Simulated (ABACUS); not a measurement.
MnI2:

```
I Mn
1.0
     4.16000    0.00000    0.00000
    -2.08000    3.60267    0.00000
     0.00000    0.00000    6.82000
I Mn
2 1
Direct
  0.66667 0.33333 0.75000
  0.33333 0.66667 0.25000
  0.00000 0.00000 0.00000
```

```yaml
Program: ABACUS 3.10.1
Task: single point
Functional: PBEsol
Potentials_or_basis: PseudoDojo NC SR 0.4.1 PBEsol standard
Cutoff: 1320 eV
Density_cutoff: 5279 eV
Basis: plane waves
k_mesh: 7 × 7 × 4
Occupations: fermi-dirac, width 0.05 eV
Spin: collinear spin, ferromagnetic start
Starting_moments: "[0.0, 0.0, 4.0] μB"
```

On this cell: pressure -2.4 GPa; largest force 0.510 eV/Å; net moment 5.00 μB per cell; band gap on the k mesh 1.19 eV, indirect (least direct gap 1.33 eV).

The same run follows on a disturbed copy (atoms moved at random, drawn with an rms of 0.05 Å):

```xyz
3
Lattice="4.1600 0.0000 0.0000 -2.0800 3.6027 0.0000 0.0000 0.0000 6.8200" Properties=species:S:1:pos:R:3 pbc="T T T"
I     2.0527    1.2245    5.0676
I     0.0111    2.3821    1.7140
Mn   -0.0269    0.0261   -0.0004
```

Task: What does the disturbed cell give?

Result: The energy moves by +11.6 meV/atom; pressure -2.7 GPa; largest force 0.679 eV/Å; net moment 5.00 μB per cell; band gap on the k mesh 1.18 eV, indirect (least direct gap 1.33 eV).

Forces in eV/Å, atoms in the order of the input:
```
I    0.014 -0.013  0.679
I   -0.030  0.040 -0.593
Mn   0.016 -0.026 -0.086
```

Stress tensor (GPa, compression positive):
```
-2.58 -0.03 -0.07
-0.03 -2.64  0.10
-0.07  0.10 -2.92
```

Caveats: spin-orbit coupling is left out, which moves the levels of the heavy elements; an odd mesh through Γ misses points on the zone boundary, where band edges often lie; the cell's inner coordinates are idealised or old, which leaves forces on the atoms; this functional lacks dispersion, which binds the layers, so the pressure and a relaxed spacing across them are unreliable (some runs).

Of two timed runs behind this (PBEsol single point; inputs of 3 atoms), the shorter needed 48 s of wall time and the longer 2.7 min, on 4 MPI ranks of Intel Xeon 6975P-C (Granite Rapids). Launch command: `OMP_NUM_THREADS=1 mpirun -np 4 abacus > log`. The hosts were shared with other jobs, which can slow a run.
